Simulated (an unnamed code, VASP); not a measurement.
# InAs in two plane-wave programs, part 2 of 2

Aim: how closely do two programs agree when they are given the same cell, functional and k mesh? The cell is taken from a series of runs on this material, whose earlier steps may have relaxed, scaled, displaced or heated it; both programs get it as it stands.

VASP 6.6.1 and the unnamed code.

So far: The structure; VASP: zone-centre phonons, LDA.

## Step 2: VASP: zone-centre phonons, LDA (continued)

Level of this step: LDA; plane waves and PAW (As, In_d) (VASP).

Numbers of over 12 decimals in the logs are rounded to 6 here.

OUTCAR, selected parts (step 2):

```text
ion  position               nearest neighbor table
   1  0.753  0.753  0.753-   2 2.57   2 2.57   2 2.57   2 2.60
   2  0.997  0.997  0.997-   1 2.57   1 2.57   1 2.57   1 2.60

  LATTYP: Found a trigonal (rhomboedric) cell.
 ALAT       =     4.2745832384
 COS(alpha) =     0.5325949364

 Subroutine GETGRP returns: Found  6 space group operations
 (whereof  6 operations were pure point group operations)

The static configuration has the point symmetry C_3v.

   k-points           NKPTS =   1728   k-points in BZ     NKDIM =   1728   number of bands    NBANDS=     15

   dimension x,y,z NGX =    32 NGY =   32 NGZ =   32
   dimension x,y,z NGXF=    64 NGYF=   64 NGZF=   64

   ENCUT  =  500.0 eV  36.75 Ry    6.06 a.u.   7.79  7.79  7.79*2*pi/ulx,y,z

   NELECT =      18.0000    total number of electrons

 k-points in reciprocal lattice and weights: Points of the shifted mesh
   0.04166667  0.04166667  0.04166667       0.001
   0.04166667  0.04166667  0.12500000       0.001
   0.04166667  0.04166667  0.20833333       0.001
   0.04166667  0.04166667  0.29166667       0.001
   0.04166667  0.04166667  0.37500000       0.001
   0.04166667  0.04166667  0.45833333       0.001
   0.04166667  0.04166667  0.54166667       0.001
   0.04166667  0.04166667  0.62500000       0.001
   0.04166667  0.04166667  0.70833333       0.001
[...]
0.95833333  0.95833333  0.87500000       0.001
   0.95833333  0.95833333  0.95833333       0.001

 average (electrostatic) potential at core
       1 -52.6124       2 -95.6425

  Total        0.9544186      0.9544186      0.9544186     -0.4464329     -0.4464329     -0.4464329
  in kB       29.1470574     29.1470574     29.1470574    -13.6336461    -13.6336461    -13.6336461
  external PRESSURE =      29.1470574 kB  Pullay stress =       0.0000000 kB

  energy-cutoff  :      500.00
  volume of cell :       52.46
      direct lattice vectors                 reciprocal lattice vectors
     0.099364501  3.021770057  3.021770057    -0.173859424  0.168324432  0.168324432
     3.021770057  0.099364501  3.021770057     0.168324432 -0.173859424  0.168324432
     3.021770057  3.021770057  0.099364501     0.168324432  0.168324432 -0.173859424

 POSITION                                       TOTAL-FORCE (eV/Angst)
 -----------------------------------------------------------------------------------
      4.62508      4.62508      4.62508         0.002864      0.002864      0.002864
      6.12500      6.12500      6.12500        -0.002864     -0.002864     -0.002864
 -----------------------------------------------------------------------------------
    total drift:                                0.000107      0.000107      0.000107

 Eigenvectors and eigenvalues of the dynamical matrix
 ----------------------------------------------------

   1 f  =    6.847299 THz    43.022850 2PiTHz  228.401318 cm-1    28.318142 meV
             X         Y         Z           dx          dy          dz
      4.625079  4.625079  4.625079    -0.466190    0.606496   -0.140306
      6.125004  6.125004  6.125004     0.376803   -0.490207    0.113404

   2 f  =    6.847299 THz    43.022850 2PiTHz  228.401318 cm-1    28.318142 meV
             X         Y         Z           dx          dy          dz
      4.625079  4.625079  4.625079     0.431167    0.188149   -0.619316
      6.125004  6.125004  6.125004    -0.348495   -0.152073    0.500568

   3 f  =    6.749150 THz    42.406157 2PiTHz  225.127395 cm-1    27.912227 meV
             X         Y         Z           dx          dy          dz
      4.625079  4.625079  4.625079     0.449439    0.449439    0.449439
      6.125004  6.125004  6.125004    -0.362406   -0.362406   -0.362406

   4 f/i=    0.001967 THz     0.012361 2PiTHz    0.065622 cm-1     0.008136 meV
             X         Y         Z           dx          dy          dz
      4.625079  4.625079  4.625079    -0.359762    0.496899   -0.137137
      6.125004  6.125004  6.125004    -0.445107    0.614776   -0.169669

   5 f/i=    0.001967 THz     0.012361 2PiTHz    0.065622 cm-1     0.008136 meV
             X         Y         Z           dx          dy          dz
      4.625079  4.625079  4.625079    -0.366061   -0.128533    0.494593
      6.125004  6.125004  6.125004    -0.452899   -0.159024    0.611923

   6 f/i=    0.005861 THz     0.036823 2PiTHz    0.195487 cm-1     0.024237 meV
             X         Y         Z           dx          dy          dz
      4.625079  4.625079  4.625079     0.362406    0.362406    0.362406
      6.125004  6.125004  6.125004     0.449439    0.449439    0.449439

 ELASTIC MODULI CONTR FROM IONIC RELAXATION (kBar)
 Direction    XX          YY          ZZ          XY          YZ          ZX
 --------------------------------------------------------------------------------
 XX          -6.6645     -5.4097     -5.4097     17.1808     37.6870     14.8057
 YY          -5.4097     -6.6645     -5.4097     14.8057     17.1808     37.6870
 ZZ          -5.4097     -5.4097     -6.6645     37.6870     14.8057     17.1808
 XY          17.1808     14.8057     37.6870   -344.8415     33.5960     33.5960
 YZ          37.6870     17.1808     14.8057     33.5960   -344.8415     33.5960
 ZX          14.8057     37.6870     17.1808     33.5960     33.5960   -344.8415
 --------------------------------------------------------------------------------
```

## Step 3: unnamed code: zone-centre phonons, LDA

The unnamed code runs on its PAW soft_1 files.

The same cell, functional (in two slightly different forms), mesh and smearing now go to the unnamed code, which takes its cutoff from its data sets.

File input.yaml:

```yaml
crystal:
  lattice:
    - [0.0993645009, 3.0217700573, 3.0217700573]
    - [3.0217700573, 0.0993645009, 3.0217700573]
    - [3.0217700573, 3.0217700573, 0.0993645009]
  atoms:
    - { symbol: As, position: [0.7529140406, 0.7529140406, 0.7529140406] }
    - { symbol: In, position: [-0.0029140406, -0.0029140406, -0.0029140406] }
kpoints:
  mp_grid: { grid: [12, 12, 12], shift: [0.5, 0.5, 0.5] }
hamiltonian:
  xc: lda
  pseudopotentials: { kind: paw, paw: { folder: soft_1 }, xc_functional: pbe }
scf:
  occupations: { method: gaussian, width: 0.015 }
output:
  eigenvalues: true
phonons:
  method: dfpt
```

The run is started by

```sh
$ dft run input.yaml --threads 4 --pin off --max-ram 10240MiB --backend cpu --events-out ev --progress --plain --runs-dir out
```

Output:

```text
Engine: dft, aarch64-unknown-linux-gnu
Pseudopotentials: kind: paw
Pseudopotential: As, paw, valence charge 15, recommended cutoff 420 eV (normal), soft_1/As.paw
Pseudopotential: In, paw, valence charge 13, recommended cutoff 420 eV (normal), soft_1/In.paw
Functional definition: SPW92
  exchange = slater_x
  correlation = pw_c
Crystal: 2 atoms, lattice volume = 52.463 Å³
Basis set: ecut = 420 eV, 995 PW (Γ), exchange–correlation on 60×60×60 points (8 copies of the dense FFT grid, shifted against one another)
Bands: 18, of which v1, the nominal top of the filled ones, is band 14 counted from 1 (13 counted from 0)
Symmetry: 6 space group operations
k-points: 468 of 1728 (irreducible under 2 space group operations, time reversal used)
Non-local potential: As, projectors of the file, l = 0: 2, l = 1: 2, l = 2: 3, l = 3: 1
Non-local potential: In, projectors of the file, l = 0: 2, l = 1: 2, l = 2: 2, l = 3: 1
PAW form: soft (Blöchl's): semilocal exchange-correlation on the pseudo side does not see the compensation charge
PAW frozen core: As, regenerated for the run's functional, and the local potential with it (the file was generated under x = pbe(κ = 0.804, μ = 0.219515), c = pbe(β = 0.066725))
PAW frozen core: In, regenerated for the run's functional, and the local potential with it (the file was generated under x = pbe(κ = 0.804, μ = 0.219515), c = pbe(β = 0.066725))
PAW one-centre angular grid: As, 590 points (default); XC on 64 Gauss nodes
PAW one-centre angular grid: In, 590 points (default); XC on 64 Gauss nodes
Initial density: superposition of atomic densities (chi_scale 0.1, normalization cell, long waves kept (reshape's long-wave potential 0.00 eV rms))
Initial wavefunctions: pseudopotential atomic-orbital guess
Functional: x = slater, c = lda
SCF iter   1: F=—  HF=-10231.399785 eV  |F-HF|=—  |Δ(HF+E_count)|=         —  Δρ=2.95e-2  dr2=4.12e-1  ethr=3.10e-3  ⟨swp⟩=6.0  Hψ=42623  notcnv=0
preconditioner: auto → none  [insulator: Δε(μ)=0.349 eV  Ē_g=14.887 eV  σ=0.015 eV  W_gap=1.00  n_scr=14 (ndim 8)  ℏωp=21.8 eV  f_vac=0.001  D(μ)=0.00/eV (n_scr^D=0)  ε∞_Penn≈3.1]
SCF iter   2: F=—  HF=-10231.280774 eV  |F-HF|=—  |Δ(HF+E_count)|=   1.19e-1  Δρ=1.31e-2  dr2=6.57e-2  ethr=1.47e-3  ⟨swp⟩=2.0  Hψ=14040  notcnv=0
SCF iter   3: F=—  HF=-10231.265867 eV  |F-HF|=—  |Δ(HF+E_count)|=   1.49e-2  Δρ=2.69e-3  dr2=7.77e-3  ethr=2.35e-4  ⟨swp⟩=2.5  Hψ=17430  notcnv=0
SCF iter   4: F=—  HF=-10231.262418 eV  |F-HF|=—  |Δ(HF+E_count)|=   3.45e-3  Δρ=7.51e-4  dr2=1.42e-4  ethr=2.78e-5  ⟨swp⟩=3.0  Hψ=18519  notcnv=0
SCF iter   5: F=—  HF=-10231.262443 eV  |F-HF|=—  |Δ(HF+E_count)|=   2.52e-5  Δρ=1.96e-4  dr2=6.98e-6  ethr=5.08e-7  ⟨swp⟩=3.0  Hψ=16816  notcnv=0
SCF iter   6: F=—  HF=-10231.262450 eV  |F-HF|=—  |Δ(HF+E_count)|=   6.79e-6  Δρ=4.16e-5  dr2=9.80e-7  ethr=2.49e-8  ⟨swp⟩=2.9  Hψ=15165  notcnv=0
SCF iter   7: F=—  HF=-10231.262448 eV  |F-HF|=—  |Δ(HF+E_count)|=   1.18e-6  Δρ=6.24e-6  dr2=1.25e-8  ethr=3.50e-9  ⟨swp⟩=2.0  Hψ=13191  notcnv=0
SCF iter   8: F=—  HF=-10231.262448 eV  |F-HF|=—  |Δ(HF+E_count)|=   8.57e-9  Δρ=9.63e-7  dr2=3.28e-10  ethr=4.45e-11  ⟨swp⟩=2.0  Hψ=14928  notcnv=0
SCF iter   9: F=—  HF=-10231.262448 eV  |F-HF|=—  |Δ(HF+E_count)|=  1.80e-10  Δρ=2.92e-7  dr2=1.87e-11  ethr=1.17e-12  ⟨swp⟩=2.0  Hψ=14976  notcnv=0
SCF iter  10: F=-10231.262448 eV  HF=-10231.262448 eV  |F-HF|=1.82e-12  |Δ(HF+E_count)|=  3.64e-12  Δρ=4.36e-8  dr2=6.96e-13  ethr=1.00e-12  ⟨swp⟩=5.0  Hψ=34164  notcnv=0
SCF 1 converged in 10 iterations: F = -10231.262448 eV  dr2 = 6.96e-13
  greatest PAW one-centre occupation: 0.999 electrons in one spin orbital (limit 2), on the As atom at site 0 (counted from 0), in its partial waves of l = 2
DFPT response loops at Γ: preconditioner auto → Resta (q_TF=auto, 2.457 Å⁻¹)  ε∞=16.3 (no band partly filled); β = 1.00, the filter's whole step (`scf.mixing.beta` (0.50) is not read by the response loops at its default; to damp them type it under 1.00, their step now; it binds the ground state too); Broyden in place of MSR1
SCF converged after 10 iterations
Free energy (F): -10231.262448 eV
Harris-Foulkes:  -10231.262448 eV  (|F-HF|=1.82e-12)
Internal energy: -10231.262448 eV  (E = F + TS)
E sigma→0 (E₀):  -10231.262448 eV
Fermi energy:    8.297379 eV
--- Per-component energies (eV) ---
  E_band       = -310.325511
  E_kinetic    = 319.982420
  E_local      = -3413.747517  (includes V_loc(G=0)·N_el)
  E_nonlocal   = -59.402765
  E_hartree    = 1702.919391
  E_xc         = -213.011635
  E_vxc        = -165.548111  (∫ρ·V_xc dr)
  E_paw        = -6001.962277  (= ΣΔE_a)
  E_vpaw       = -397.448377  (= ΣTr[D̂ρ^β])
  E_aug_tail   = 0.000056  (compensation charges beyond the density's cutoff)
  E_ewald      = -2568.399885
  E_core_change = 2.359764  (= ΣΔE_core)
  E_smearing   = -0.000000  (= −TS)
  E_closure    = -0.000000  (closes the sum)
  Σ components = -10231.262448   (vs F -10231.262448, Δ=0.00e0)
--- Band table (eV; the first three rows and the last of 468) ---
  k-point 0: bands = [... 10 lower, -4.1936, 7.1729, 8.1836, 8.1836, 8.4105, 11.6843, 12.1474, 12.1474]
  k-point 1: bands = [... 10 lower, -4.0867, 6.4124, 7.6458, 8.1208, 9.1387, 11.8675, 12.2330, 12.3064]
  k-point 2: bands = [... 10 lower, -3.8265, 5.2716, 7.2038, 7.8847, 9.4418, 12.3783, 12.4928, 12.6547]
  k-point 467: bands = [... 10 lower, -2.5015, 2.0261, 6.6475, 7.0368, 8.9851, 12.5460, 12.7453, 14.8157]
--- Phonons (Γ-DFPT): 2 representative perturbations + reference, on 468 of 1728 k-points (Σ response iterations 6) ---
  k mesh reduced under 2 symmetry operations, with k and −k counted as one. Each operation leaves every solved perturbation unchanged. A smaller set is not used because it would not reduce the number of displacements times k-points to solve
  ASR residual: 2.402e-5 → 0.000e0 eV/Å²; symmetrization residual: 2.195e-5 eV/Å²
  ASR residual per site (eV/Å²): 2.40e-5 8.25e-6
  Γ frequencies (cm⁻¹): 0.00 0.00 0.00 224.24 227.47 227.47
  non-analytic LO–TO correction: not included (Born effective charges unavailable; polar crystals: no LO–TO splitting at Γ)
```

The job ended after 41 s (4 threads of Arm Neoverse V1, shared host; peak memory 1.4 GiB).

## Step 4: Comparison

Known differences besides the potentials themselves: the two LDA forms differ slightly; the data sets hold 28 valence electrons in the unnamed code (on its PAW soft_1 files) and 18 in VASP; the cutoff is 420 eV in the unnamed code and 500 eV in VASP; VASP's log shows a relativistic correction to its local exchange, the unnamed code's none. Total energies have different zeros and are not compared.

Both answers:

```tsv
quantity	unnamed code	VASP	difference
optical mode 1 (cm⁻¹)	224.2	225.1	-0.39 %
optical mode 2 to 3 (cm⁻¹)	227.5	228.4	-0.41 %
```

Modes are paired by rising frequency, not by their patterns, so a pair may set unlike modes beside each other; they are those without the splitting of longitudinal modes.

## Step 5: What came out

| Item | Value |
| --- | --- |
| r.m.s. difference of the optical zone-centre modes, each program's sorted by frequency (zone-centre phonons, LDA) | 0.92 cm⁻¹ |

**Reading.** The r.m.s. difference of the optical zone-centre modes, each program's sorted by frequency is 0.92 cm⁻¹ (zone-centre phonons, LDA). The data sets hold unlike numbers of valence electrons (28 in the unnamed code and 18 in VASP), so part of the differences may come from the potentials. How closely two codes agree says nothing of how well the functional describes the real material.

[Lines on the potential files, build, host, timing and source positions are cut from VASP's logs without a mark.]

[Logs are printed without paths, hosts, clocks, repeated set-up lines and the standing remarks that a program may print on its own settings, such as how far it seeks lower states.]

[Hosts, paths, dates, database ids (printed as entryN), source tags and the programs' standing remarks are cut or masked in the printed files.]

[VASP runs that did not converge can be left out without a line of their own.]
